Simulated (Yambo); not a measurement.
# Cu (Fm-3m) in Yambo: notebook

Runs on Cu. Level: PBE. Tasks: optical spectrum.

Program: Yambo 5.3.0. These are calculated values, not measurements. Logs are shortened: lines on timing, memory, paths and dates and some standing lists are left out, and cuts for length are marked.

## (1) Starting point

The structure is cubic, space group Fm-3m (No. 225). Conventional cell: a = 3.615 Å, b = 3.615 Å, c = 3.615 Å, α = 90.00°, β = 90.00°, γ = 90.00°. Cu (site symmetry m-3m) is surrounded by 12 Cu at 2.56 Å.

## (2) Optical spectrum, PBE

optics0.in reads:

```
optics
chi
Chimod= "IP"
% BndsRnXd
 1 | 25 |
%
% LongDrXd
 1 | 1 | 0 |
%
% QpntsRXd
 1 | 1 |
%
% EnRngeXd
 0 | 20 | eV
%
% DmRngeXd
 0.1 | 0.1 | eV
%
ETStpsXd= 150
```

scf.in reads:

```
&CONTROL
  calculation = 'scf'
  prefix = 'pwscf'
  outdir = './tmp'
  pseudo_dir = './pseudo'
/
&SYSTEM
  ibrav = 0
  A = 2.55619101
  nat = 1
  ntyp = 1
  ecutwfc = 92
  nbnd = 16
  occupations = 'smearing'
  smearing = 'fd'
  degauss = 0.00367493
  force_symmorphic = .true.
/
&ELECTRONS
  conv_thr = 2d-10
  electron_maxstep = 120
  mixing_beta = 0.5
/
ATOMIC_SPECIES
Cu    63.5460 Cu.upf
CELL_PARAMETERS alat
   0.0000000000    0.7071067823    0.7071067823
   0.7071067823    0.0000000000    0.7071067823
   0.7071067823    0.7071067823    0.0000000000
ATOMIC_POSITIONS alat
Cu     0.0000000000    0.0000000000    0.0000000000
K_POINTS automatic
20 20 20 0 0 0
```

nscf.in reads:

```
&CONTROL
  calculation = 'nscf'
  prefix = 'pwscf'
  outdir = './tmp'
  pseudo_dir = './pseudo'
/
&SYSTEM
  ibrav = 0
  A = 2.55619101
  nat = 1
  ntyp = 1
  ecutwfc = 92
  nbnd = 40
  occupations = 'smearing'
  smearing = 'fd'
  degauss = 0.00367493
  force_symmorphic = .true.
/
&ELECTRONS
  conv_thr = 1d-08
  diago_full_acc = .true.
  diago_thr_init = 1d-06
/
ATOMIC_SPECIES
Cu    63.5460 Cu.upf
CELL_PARAMETERS alat
   0.0000000000    0.7071067823    0.7071067823
   0.7071067823    0.0000000000    0.7071067823
   0.7071067823    0.7071067823    0.0000000000
ATOMIC_POSITIONS alat
Cu     0.0000000000    0.0000000000    0.0000000000
K_POINTS automatic
20 20 20 0 0 0
```

Potentials or basis: PseudoDojo 0.4.1 SR PBE standard.

The run is started by

```console
$ OMP_NUM_THREADS=1 pw.x -in scf.in > scf.out
$ OMP_NUM_THREADS=1 pw.x -in nscf.in > nscf.out
$ cd tmp/pwscf.save; p2y; mv SAVE ../..; cd ../..
$ OMP_NUM_THREADS=1 yambo
$ OMP_NUM_THREADS=1 yambo -F optics0.in -J optics0 -C optics0_out
```

Yambo's report:

```text
[... sections 02.01 to 02.04 as in the set-up run ...]

  [02.05] Energies & Occupations
  ==============================

  [X] === General ===
  [X] Electronic Temperature                        :  0.258606E-1   300.100    [eV K]
  [X] Bosonic    Temperature                        :  0.258606E-1   300.100    [eV K]
  [X] Finite Temperature mode                       : yes
  [X] El. density                                   :  0.16088E+25 [cm-3]
  [X] Fermi Level                                   :  17.37440 [eV]

  [X] === Gaps and Widths ===
  [X] Conduction Band Min                           :  17.37440 [eV]
  [X] Valence Band Max                              :  17.37440 [eV]
  [X] Filled Bands                                  :   9
  [X] Metallic Bands                                :  10  10
  [X] Empty Bands                                   :   11   40

  [X] === Metallic Characters ===
  [X] N of el / N of met el                         :  19.00000   1.09817
  [X] Average metallic occ.                         :  0.274542

  [WARNING] [X] Metallic system

 [03] Transferred momenta grid and indexing
 ==========================================

 IBZ Q-points                                      :  256
 BZ  Q-points                                      :   8000

 K/Q-points units:
 rlu = crystal or reduced units; cc = cartesian coordinates; iku = interal k-units

 Q [  1]        [rlu]:  0.000000  0.000000  0.000000
 Q [  2]        [rlu]: -0.42839E-18 -0.42839E-18  0.50000E-01
 Q [  3]        [rlu]: -0.85679E-18 -0.85679E-18  0.10000
 Q [  4]        [rlu]: -0.19843E-16 -0.19843E-16  0.15000
 Q [  5]        [rlu]: -0.17136E-17 -0.17136E-17  0.20000
 Q [  6]        [rlu]: -0.10941E-17 -0.10941E-17  0.25000
 Q [  7]        [rlu]: -0.95093E-17 -0.95093E-17  0.30000
 Q [  8]        [rlu]: -0.15503E-16  0.40008E-16  0.35000
 Q [  9]        [rlu]: -0.34272E-17 -0.34272E-17  0.40000
 Q [ 10]        [rlu]: -0.14264E-16  0.41247E-16  0.45000
 Q [ 11]        [rlu]: -0.26550E-17 -0.26550E-17 -0.50000
 Q [ 12]        [rlu]: -0.53923E-18  0.50000E-01  0.50000E-01
 Q [ 13]        [rlu]: -0.42839E-18  0.50000E-01  0.10000
 Q [ 14]        [rlu]: -0.25141E-18  0.50000E-01  0.15000
 Q [ 15]        [rlu]: -0.59654E-17  0.50000E-01  0.20000
 Q [ 16]        [rlu]: -0.17136E-17  0.50000E-01  0.25000
 Q [ 17]        [rlu]: -0.10941E-17  0.50000E-01  0.30000
 Q [ 18]        [rlu]: -0.95093E-17  0.50000E-01  0.35000
 Q [ 19]        [rlu]:  0.49881E-17  0.50000E-01  0.40000
 Q [ 20]        [rlu]: -0.34272E-17  0.50000E-01  0.45000
 Q [ 21]        [rlu]: -0.14264E-16  0.50000E-01  0.50000
 Q [ 22]        [rlu]: -0.26550E-17  0.50000E-01 -0.45000
 Q [ 23]        [rlu]:  0.14264E-16  0.50000E-01 -0.40000
 Q [ 24]        [rlu]:  0.34272E-17  0.50000E-01 -0.35000
 Q [ 25]        [rlu]: -0.74096E-17  0.50000E-01 -0.30000
 Q [ 26]        [rlu]:  0.95093E-17  0.50000E-01 -0.25000
 Q [ 27]        [rlu]:  0.21585E-16  0.50000E-01 -0.20000
 Q [ 28]        [rlu]:  0.17136E-17  0.50000E-01 -0.15000
 Q [ 29]        [rlu]:  0.11223E-17  0.50000E-01 -0.10000
 Q [ 30]        [rlu]:  0.20676E-17  0.50000E-01 -0.50000E-01
 Q [ 31]        [rlu]: -0.10785E-17  0.10000      0.10000
 Q [ 32]        [rlu]: -0.73673E-17  0.10000      0.15000
 Q [ 33]        [rlu]: -0.85679E-18  0.10000      0.20000
 Q [ 34]        [rlu]: -0.59654E-17  0.10000      0.25000
 Q [ 35]        [rlu]: -0.50281E-18  0.10000      0.30000
 Q [ 36]        [rlu]: -0.35156E-17  0.10000      0.35000
 Q [ 37]        [rlu]: -0.95093E-17  0.10000      0.40000
 Q [ 38]        [rlu]:  0.35165E-16  0.10000      0.45000
 Q [ 39]        [rlu]:  0.34015E-16  0.10000      0.50000
 Q [ 40]        [rlu]:  0.91720E-18  0.10000     -0.45000
 Q [ 41]        [rlu]: -0.26550E-17  0.10000     -0.40000
 Q [ 42]        [rlu]:  0.11842E-16  0.10000     -0.35000
 Q [ 43]        [rlu]:  0.36026E-16  0.10000     -0.30000
 Q [ 44]        [rlu]: -0.49881E-17  0.10000     -0.25000
 Q [ 45]        [rlu]:  0.95093E-17  0.10000     -0.20000
 Q [ 46]        [rlu]:  0.10941E-17  0.10000     -0.15000
 Q [ 47]        [rlu]:  0.17136E-17  0.10000     -0.10000
 Q [ 48]        [rlu]:  0.13471E-16  0.15000      0.15000
 Q [ 49]        [rlu]:  0.12844E-16  0.15000      0.20000
 Q [ 50]        [rlu]: -0.85679E-18  0.15000      0.25000

 Remaining 206 points informations can be written running with -fatlog

 [WARNING] [Xd] User bands 1-25 break level degeneracy

 [04] Dipoles
 ============

  [04.01] Setup: observables and procedures
  =========================================

  [WF-Oscillators/G space/Transverse up loader] Normalization (few states)  min/max  :  0.13297E-16   1.0000

  [WR./optics0//ndb.dipoles]------------------------------------------------------
   Brillouin Zone Q/K grids (IBZ/BZ)                :    256   8000    256   8000
   RL vectors                                       :  1687 [WF]
   Fragmentation                                    : yes
   Electronic Temperature                           :  300.1000 [K]
   Bosonic    Temperature                           :  300.1000 [K]
   DIP band range                                   :   1  25
   DIP band range limits                            :  10  10
   DIP e/h energy range                             : -1.000000 -1.000000 [eV]
   RL vectors in the sum                            :  1687
   [r,Vnl] included                                 : yes
   Bands ordered                                    : yes
   Direct v evaluation                              : no
   Approach used                                    : G-space v
   Dipoles computed                                 : R V P [G-space]
   Wavefunctions                                    : Perdew, Burke & Ernzerhof(X)+Perdew, Burke & Ernzerhof(C)

  [WARNING] [r,Vnl^pseudo] included in position and velocity dipoles.

  [WARNING] In case H contains other non local terms, these are neglected

 [05] Optics
 ===========

 [X-CG] R(p) Tot o/o(of R):    34077  1194330      100

 [WARNING] The system is a metal but Drude term not included.
```

Wall time 2.5 min (1 thread of Arm Neoverse V1, shared host); peak memory 0.38 GiB.

Results:

```yaml
Band_gap_on_the_k_mesh_mean-field_level: none (metal or under the smearing width)
```

Dielectric function (along the field direction of the input):
```
energy (eV)  real part  imaginary part
       0.27       9.21            0.06
       1.21      11.42            0.67
       2.28       6.35            7.43
       3.36       4.13            6.65
       4.30       3.02            6.28
       5.37      -0.30            5.34
       6.44       1.05            2.82
       7.52       1.10            2.80
       8.46       0.72            2.61
       9.53       0.50            2.06
      10.60       0.75            1.90
      11.68       1.20            1.62
      12.62       0.74            1.69
      13.69       0.79            1.78
      14.77       0.66            1.68
      15.84       0.55            1.51
      16.78       0.57            1.21
      17.85       0.43            1.14
      18.93       0.56            0.87
      20.00       0.65            0.74
```

Caveat: the intraband (Drude) term of the metal is left out; independent-particle spectra lack excitons.

## (3) Optical spectrum, PBE

optics1.in reads:

```
optics
chi
Chimod= "HARTREE"
% BndsRnXd
 1 | 25 |
%
NGsBlkXd= 4 Ry
% LongDrXd
 1 | 1 | 0 |
%
% QpntsRXd
 1 | 1 |
%
% EnRngeXd
 0 | 10 | eV
%
% DmRngeXd
 0.05 | 0.05 | eV
%
ETStpsXd= 150
```

scf.in is that of step 2.

nscf.in is that of step 2.

Potentials or basis: PseudoDojo 0.4.1 SR PBE standard.

The run is started by

```console
$ OMP_NUM_THREADS=1 pw.x -in scf.in > scf.out
$ OMP_NUM_THREADS=1 pw.x -in nscf.in > nscf.out
$ cd tmp/pwscf.save; p2y; mv SAVE ../..; cd ../..
$ OMP_NUM_THREADS=1 yambo
$ OMP_NUM_THREADS=1 yambo -F optics1.in -J optics1 -C optics1_out
```

Yambo's report:

```text
[... sections 02.01 to 02.04 as in the set-up run ...]

  [02.05] Energies & Occupations
  ==============================

  [X] === General ===
  [X] Electronic Temperature                        :  0.258606E-1   300.100    [eV K]
  [X] Bosonic    Temperature                        :  0.258606E-1   300.100    [eV K]
  [X] Finite Temperature mode                       : yes
  [X] El. density                                   :  0.16088E+25 [cm-3]
  [X] Fermi Level                                   :  17.37440 [eV]

  [X] === Gaps and Widths ===
  [X] Conduction Band Min                           :  17.37440 [eV]
  [X] Valence Band Max                              :  17.37440 [eV]
  [X] Filled Bands                                  :   9
  [X] Metallic Bands                                :  10  10
  [X] Empty Bands                                   :   11   40

  [X] === Metallic Characters ===
  [X] N of el / N of met el                         :  19.00000   1.09817
  [X] Average metallic occ.                         :  0.274542

  [WARNING] [X] Metallic system

 [03] Transferred momenta grid and indexing
 ==========================================

 IBZ Q-points                                      :  256
 BZ  Q-points                                      :   8000

 K/Q-points units:
 rlu = crystal or reduced units; cc = cartesian coordinates; iku = interal k-units

 Q [  1]        [rlu]:  0.000000  0.000000  0.000000
 Q [  2]        [rlu]: -0.42839E-18 -0.42839E-18  0.50000E-01
 Q [  3]        [rlu]: -0.85679E-18 -0.85679E-18  0.10000
 Q [  4]        [rlu]: -0.19843E-16 -0.19843E-16  0.15000
 Q [  5]        [rlu]: -0.17136E-17 -0.17136E-17  0.20000
 Q [  6]        [rlu]: -0.10941E-17 -0.10941E-17  0.25000
[... 42 lines left out ...]
 Q [ 49]        [rlu]:  0.12844E-16  0.15000      0.20000
 Q [ 50]        [rlu]: -0.85679E-18  0.15000      0.25000

 Remaining 206 points informations can be written running with -fatlog

 [WARNING] [Xd] User bands 1-25 break level degeneracy

 [04] Dipoles
 ============

  [04.01] Setup: observables and procedures
  =========================================

  [WF-Oscillators/G space/Transverse up loader] Normalization (few states)  min/max  :  0.13297E-16   1.0000

  [WR./optics1//ndb.dipoles]------------------------------------------------------
   Brillouin Zone Q/K grids (IBZ/BZ)                :    256   8000    256   8000
   RL vectors                                       :  1687 [WF]
   Fragmentation                                    : yes
   Electronic Temperature                           :  300.1000 [K]
   Bosonic    Temperature                           :  300.1000 [K]
   DIP band range                                   :   1  25
   DIP band range limits                            :  10  10
   DIP e/h energy range                             : -1.000000 -1.000000 [eV]
   RL vectors in the sum                            :  1687
   [r,Vnl] included                                 : yes
   Bands ordered                                    : yes
   Direct v evaluation                              : no
   Approach used                                    : G-space v
   Dipoles computed                                 : R V P [G-space]
   Wavefunctions                                    : Perdew, Burke & Ernzerhof(X)+Perdew, Burke & Ernzerhof(C)

  [WARNING] [r,Vnl^pseudo] included in position and velocity dipoles.

  [WARNING] In case H contains other non local terms, these are neglected

 [05] Optics
 ===========

 [X-CG] R(p) Tot o/o(of R):    34077  1194330      100

 [WARNING] The system is a metal but Drude term not included.
```

o-optics1.eps_q1_inv_rpa_dyson:

```text
# Absorption @ Q(1):  0.707106781     0.707106781      0.00000000    [q->0 direction]
#
# [ X ] Hartree size                              :  27
# [GEN] GF Energies                               : Perdew, Burke & Ernzerhof(X)+Perdew, Burke & Ernzerhof(C)
# [GEN] Green`s Function                          : Retarded
#
# [GEN] Gauge                                     : Length
# [GEN] [r,Vnl] included                          : yes
#
#    E[1] [eV]          Im(eps)            Re(eps)            Im(eps_o)          Re(eps_o)
#
        0.000000           0.176433E-8        9.082941           0.94143E-17        9.144901
        0.067114           0.006752           9.087458           0.006818           9.149461
        0.134228           0.013590           9.101064           0.013721           9.163199
        0.201342           0.020600           9.123931           0.020800           9.186287
        0.268456           0.027878           9.156351           0.028149           9.219023
        0.335570           0.035530           9.198751           0.035877           9.261836
[... 142 lines left out ...]
        9.932886           1.830560           1.046072           1.786522           1.095632
        10.00000           1.964424           0.893764           1.933887           0.986712
#
```

Wall time 2.7 min (1 thread of Arm Neoverse V1, shared host); peak memory 0.94 GiB.

What came out:

- Band gap on the k mesh, mean-field level: none (metal or under the smearing width)

Dielectric function (along the field direction of the input):
```csv
energy (eV),real part,imaginary part
0.27,9.16,0.03
0.47,9.32,0.05
0.74,9.71,0.10
1.01,10.44,0.18
1.21,11.43,0.34
1.48,14.40,2.00
1.74,12.21,7.40
2.01,9.53,9.02
2.21,5.70,7.24
2.48,6.34,7.35
2.75,6.92,6.86
2.95,5.01,8.16
3.22,3.14,6.79
3.49,1.66,5.90
3.76,5.30,3.57
3.96,2.07,8.63
4.23,4.71,6.07
4.50,5.11,5.92
4.70,3.69,4.75
4.97,1.94,8.39
5.23,0.54,5.88
5.50,0.88,4.27
5.70,0.82,4.08
5.97,0.61,3.89
6.24,0.75,2.62
6.44,0.94,2.39
6.71,0.99,3.77
6.98,-0.34,3.31
7.25,-0.24,2.45
7.45,0.77,2.46
7.72,1.29,2.96
7.99,-0.16,3.00
8.19,0.86,1.90
8.46,0.79,2.97
8.72,0.90,2.14
8.99,0.07,3.03
9.19,0.86,1.77
9.46,0.30,2.35
9.73,0.40,1.85
10.00,0.89,1.96
```

Caveat: the intraband (Drude) term of the metal is left out; these spectra lack excitons.

[end of part 1 of 2]
